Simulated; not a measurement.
# K2SiF6: reading a single point

```xyz
9
Lattice="0.0000 4.0583 4.0583 4.0583 0.0000 4.0583 4.0583 4.0583 0.0000" Properties=species:S:1:pos:R:3 pbc="T T T"
K     2.0292    2.0292    2.0292
K     6.0875    6.0875    6.0875
Si    0.0000    0.0000    0.0000
F     1.6720    4.0583    4.0583
F     4.0583    1.6720    4.0583
F     6.4446    4.0583    4.0583
F     4.0583    6.4446    4.0583
F     4.0583    4.0583    1.6720
F     4.0583    4.0583    6.4446
```

Method: PBE, no spin polarisation; PAW, plane waves to 420 eV, 6×6×6 Γ-centred mesh, fermi-dirac occupations (width 0.1 eV), atoms fixed.

**Electronic structure.** The gap is 7.54 eV, direct at the points sampled. A semilocal functional usually gives too small a gap.
**Band edges.** Within 0.7 eV of the edges, the states project mainly on F p (100 %) below the gap and on K s (74 %) and F s (17 %) above it.
**Stress.** The pressure is 6.0 GPa (compression positive), so with the atoms held at these fractions the cell would first expand; the forces are large, so a full relaxation may end otherwise.
**Formation energy.** -3.12 eV an atom against the elements' usual phases (free molecules for gases, crystals otherwise, with no correction for O₂ or N₂), so it is bound against them; other compounds may still compete. Relaxing would lower it.

Origin: a database entry at a rescaled volume.

Timing: the run behind this (9 atoms in its input) needed 45 s (wall time) on one thread (processor not recorded). The program was a development build.
